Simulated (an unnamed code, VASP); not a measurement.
MgSe in VASP and in the unnamed code

```
Mg Se
1.0
     4.25789    0.00000    0.00000
    -2.12895    3.68744    0.00000
     0.00000    0.00000    6.86243
Mg Se
2 2
Direct
  0.66667 0.33333 0.49798
  0.33333 0.66667 0.99798
  0.33333 0.66667 0.37702
  0.66667 0.33333 0.87702
```

Alike in both runs: functional PBE; k mesh 6 × 6 × 4; occupations gaussian, width 0.02 eV; no spin polarisation.

The unnamed code relaxed the structure, and its values are those at the end. VASP's run is a single point on that final structure, the one shown.

|  | VASP | unnamed code |
| --- | --- | --- |
| version | VASP 6.6.1 | unnamed code |
| potentials or method | VASP PAW PBE potentials, release 64 (Mg, Se) | scalar-relativistic, plane waves, PAW |
| plane-wave cutoff (eV) | 520 | 420 |
| valence electrons in the cell | 16 | 52 |

|  | VASP | unnamed code | unnamed code less VASP |
| --- | --- | --- | --- |
| gap on the k mesh at the Fermi level (eV) | 2.55 | 2.55 | +0.008 |
| least direct gap on the mesh (eV) | 2.55 | 2.55 | +0.008 |
| pressure (GPa) | 0.0 | 0.0 | +0.04 |

The two sets of potentials don't hold the same shells in valence.

Expect the measured gap to be larger: semilocal functionals such as PBE lack the derivative discontinuity.

Run times:

|  | VASP | unnamed code |
| --- | --- | --- |
| wall time | not given | 7.8 s |
| run on | 1 core | 2 threads |
| processor | Intel Xeon Platinum 8488C (Sapphire Rapids) | Intel Xeon Platinum 8488C (Sapphire Rapids) |
| launch command | `mpirun -np 1 vasp_std > vasp.out` | `dft run input.yaml --threads 2 --pin off --max-ram 5120MiB --backend cpu --events-out ev --progress --plain --runs-dir out` |

Each run was timed once on a host shared with other jobs, which can slow it. The unnamed code's time covers its whole relaxation, of 4 steps. The unnamed code was a development build. These times show the scale of the cost.
